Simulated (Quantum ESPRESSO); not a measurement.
Crystal: BeB2.

```xyz
3
Lattice="2.9297 0.0000 0.0000 -1.4648 2.5372 0.0000 0.0000 0.0000 2.8773" Properties=species:S:1:pos:R:3 pbc="T T T"
B     1.4648    0.8457    1.4387
B     0.0000    1.6915    1.4387
Be    0.0000    0.0000    0.0000
```

The cell comes from a database or a generator and needn't be the stable form of this composition.

| Property | Result |
| --- | --- |
| Program | Quantum ESPRESSO 7.5 |
| Task | single point |
| Functional | PBE |
| Potentials or basis | SSSP 1.3 efficiency PBE |
| Cutoff | 748 eV |
| Density cutoff | 5987 eV |
| k mesh | 10 × 10 × 9 |
| Occupations | fermi-dirac, width 0.05 eV |
| Spin | no spin polarisation |

On this cell: pressure -0.6 GPa; largest force under 0.003 eV/Å; band gap on the k mesh none (metal or under the smearing width).

The same run follows on a disturbed copy (atoms moved at random, drawn with an rms of 0.05 Å):

```xyz
3
Lattice="2.9297 0.0000 0.0000 -1.4648 2.5372 0.0000 0.0000 0.0000 2.8773" Properties=species:S:1:pos:R:3 pbc="T T T"
B     1.4582    0.7889    1.3987
B    -0.0435    1.7119    1.4348
Be    0.0238   -0.0557    0.0342
```

Problem. What does the disturbed cell give?

Solution. The energy (extrapolated to zero smearing) moves by +21.7 meV/atom; pressure 0.7 GPa; largest force 1.549 eV/Å; band gap on the k mesh none (metal or under the smearing width).

Forces in eV/Å, atoms in the order of the input:
```
B   -0.350  1.363  0.304
B    0.489 -1.450 -0.244
Be  -0.138  0.086 -0.060
```

Stress tensor (GPa, compression positive):
```
-5.68  2.08  0.53
 2.08  7.41 -0.54
 0.53 -0.54  0.37
```

Cost: of two timed runs behind this (PBE single point; inputs of 3 atoms), the shorter took 13 s of wall time and the longer 60 s, on one thread of Arm Neoverse V1. Launch command of the longer: `OMP_NUM_THREADS=1 pw.x -in pw.in > pw.out`. The hosts were shared with other jobs, which can slow a run.
